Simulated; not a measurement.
**MgSe: the effect of functional**

The system is MgSe.

```
CELL_PARAMETERS angstrom
0.00000 2.92880 2.92880
2.92880 0.00000 2.92880
2.92880 2.92880 0.00000
ATOMIC_POSITIONS crystal
Se 0.75000 0.75000 0.75000
Mg 0.00000 0.00000 0.00000
```

The cell comes from a database or a generator and needn't be the stable form of this composition.

The cell isn't the ideal one: volume scaled by 0.96.

Alike in all runs:

```yaml
Program: an electronic-structure code
Task: single point
Potentials_or_basis: all-electron LAPW, scalar-relativistic
Basis_error_allowed: 0.001 eV/atom
k_mesh: 8 × 8 × 8
Occupations: fermi-dirac, width 0.05 eV
Spin: no spin polarisation
```

```csv
functional,cutoff,gap on the mesh (eV),pressure (GPa)
LDA,235 eV (chosen from the basis error),2.58,0.4
PBEsol,234 eV (chosen from the basis error),?,?
r2SCAN,234 eV (chosen from the basis error),3.55,2.5
```

What does the run with functional PBEsol give?

gap on the mesh 2.69 eV; pressure 2.1 GPa.

A k mesh can miss the band edges.

Wall times with 2 atoms in the input: PBEsol single point, 11 s; LDA single point, 12 s; r2SCAN single point, 14 s. They ran on one thread of Intel Xeon at 2.7 GHz. The times give a sense of scale, and aren't a controlled comparison. The hosts were shared, so the times are rough. The program was a development build.
